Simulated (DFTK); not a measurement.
# YAs: single point with PBE

YAs:

```
Y As
1.0
     0.00000    2.90500    2.90500
     2.90500    0.00000    2.90500
     2.90500    2.90500    0.00000
Y As
1 1
Cartesian
  2.9050 2.9050 2.9050
  0.0000 0.0000 0.0000
```

```
Program             : DFTK 0.8.2
Task                : single point
Functional          : PBE
Potentials or basis : dojo.nc.sr.pbe.v0_4_1.standard.upf (PBE)
Cutoff              : 1143 eV
k mesh              : 8 × 8 × 8
Occupations         : fermi-dirac, width 0.05 eV
Spin                : no spin polarisation
```

| Property | Result |
| --- | --- |
| Pressure | 0.6 GPa |
| Band gap on the k mesh | none (metal or under the smearing width) |

Levels at points of the mesh, in eV from the Fermi level:
| k point | band 11 | band 12 | band 13 | band 14 | band 15 | band 16 |
| --- | --- | --- | --- | --- | --- | --- |
| (0.00, 0.00, 0.00) | 0.59 | 0.59 | 0.59 | 1.51 | 1.51 | 1.51 |
| (-0.50, 0.00, 0.00) | -4.20 | -1.89 | -1.89 | 3.82 | 3.82 | 3.83 |
| (-0.50, -0.50, 0.00) | -2.68 | -0.62 | -0.62 | -0.31 | 3.28 | 4.32 |

It took 3.5 min on 1 thread of Intel(R) Xeon(R) Platinum 8259CL CPU @ 2.50GHz (Skylake/Cascade Lake) (shared host), peak memory 1.8 GiB.
